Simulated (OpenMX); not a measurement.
The system is BiO.

```
CELL_PARAMETERS angstrom
1.99990 1.15464 3.12233
-1.99990 1.15464 3.12233
0.00000 -2.30928 3.12233
ATOMIC_POSITIONS crystal
Bi 0.00727 0.00727 0.00727
O 0.26773 0.26773 0.26773
```

The cell comes from a database or a generator and needn't be the stable form of this composition.

Base run:

| Property | Result |
| --- | --- |
| Program | OpenMX 3.8.5 |
| Functional | PBE |
| Potentials or basis | OpenMX 2013 PBE set, Bi8.0-s3p2d2f1, O6.0-s2p2d1, grid cutoff 500 Ry |
| k mesh | 7 × 7 × 7 |
| Occupations | fermi-dirac, width 0.05 eV |
| Spin | no spin polarisation |

Its results: band gap on the k mesh none (metal or under the smearing width); pressure 3.1 GPa; largest force 0.030 eV/Å.

Q: The run is repeated on the same cell with these changes: dispersion from none to D3(BJ). What comes out?

A: Band gap on the k mesh none (metal or under the smearing width); pressure 1.2 GPa; largest force 0.032 eV/Å.

Dispersion adds attraction, which lowers the pressure at fixed volume and, as a term added to the energy, leaves the levels alone.

Caveats: spin-orbit coupling is left out, which moves the levels of the heavy elements; the basis of atomic orbitals isn't converged, which shifts pressures, moduli and gaps; an odd number of electrons without spin polarisation forces a metal; a magnetic or distorted state may lie lower; pairwise dispersion overbinds metals, which lowers pressure and volume (some runs).

Wall time of the runs with 2 atoms in the input: PBE single point, 77 s; PBE+D3(BJ) single point, 80 s. They ran on one thread of AMD EPYC 9R45 (Zen 5). This isn't a like-for-like benchmark. The hosts were shared with other jobs.
